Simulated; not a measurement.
**Charge transition levels of the Mn on the Ga site in GaN, term by term**

Theory: DFT PBEsol, scalar-relativistic, plane waves, PAW. (420 eV cutoff, 2×2×2 k-mesh, shifted by half a step, Gaussian smearing of 0.01 eV, collinear spin)

Host crystal, relaxed:

```xyz
4
Lattice="3.1828 0.0000 0.0000 -1.5914 2.7564 0.0000 0.0000 0.0000 5.1852" Properties=species:S:1:pos:R:3 pbc="T T T"
Ga    1.5914    0.9188    2.5883
Ga    0.0000    1.8376    5.1809
N     1.5914    0.9188    4.5413
N     0.0000    1.8376    1.9487
```

The Mn on the Ga site was set at (0.667, 0.333, 0.499) of the host cell, in a supercell of 36 sites (409 Å³), relaxed at fixed cell in each charge q, from a start with the atoms near it displaced at random. The host's Kohn–Sham gap is 1.88 eV and its static dielectric constant 10.5 (mean). For each charge: the supercell's free energy over the neutral one with q electrons exchanged at the valence band top, F(q) − F(0) + qE_v; the image-charge term; and the term that aligns the potential far from the defect with the host's.

| q | F(q) − F(0) + qE_v (eV) | image charge (eV) | alignment (eV) |
| --- | --- | --- | --- |
| 0 | 0.000 | 0.000 | 0.000 |
| -1 | 1.448 | 0.264 | -0.110 |

Question: Add the terms and find the levels between neighbouring charges, ε(q/q′) = [A(q′) − A(q)]/(q − q′), with and without the two corrections.

Answer: A(q): 0.000 eV for 0, 1.602 eV for -1.
```json
{"level": "(0/-1)", "corrected (eV over E_v)": "1.60", "uncorrected (eV)": "1.45"}
```

As a check, a point charge in a simple cubic cell of this volume has q²αe²/(2εL) = 0.263 q² eV (e² = 14.40 eV Å, α = 2.837, L = 7.43 Å); the shape of the real cell and the anisotropy of ε can change it somewhat. The term grows as q², so it pushes donor levels down and acceptor levels up.

Question: Which of these charges is lowest with the Fermi level at the valence band top, at mid-gap and at the conduction band bottom?

Answer: The line A(q) + qE_F that lies lowest gives the charge: 0 at E_F = 0.00 eV, 0 at E_F = 0.94 eV, -1 at E_F = 1.88 eV. In charge 0 the cell has partly filled levels, from a carrier spread over the host's bands, a defect level that the small cell broadens into a band, or a degenerate defect level, so the levels beside it are doubtful. Charges beyond those computed could lie lower near the band edges.

Question: The neutral defect forms at 2.06 eV with atoms taken from and returned to the elements. What are the formation energies at those three Fermi levels, and what share of sites would hold the defect at 1200 K with E_F at mid-gap, if the host still stood at that temperature?

Answer: E_f = E_f(0) + A(q) + qE_F = 2.06, 2.06, 1.79 eV. In the dilute limit the share is exp(−E_f/k_BT) = exp(−2.060/0.1034) = 2.2×10⁻⁹, leaving out degeneracy and vibrational entropy. Both elements stand at their elemental potentials, a limit that the host or competing compounds often put out of reach. The small cell and the narrow Kohn–Sham gap leave errors of tenths of an eV or more, which change the share by orders of magnitude.

Cost: 3 runs of about 61 core-minutes in all, on AMD EPYC (Zen 3) (shared hosts).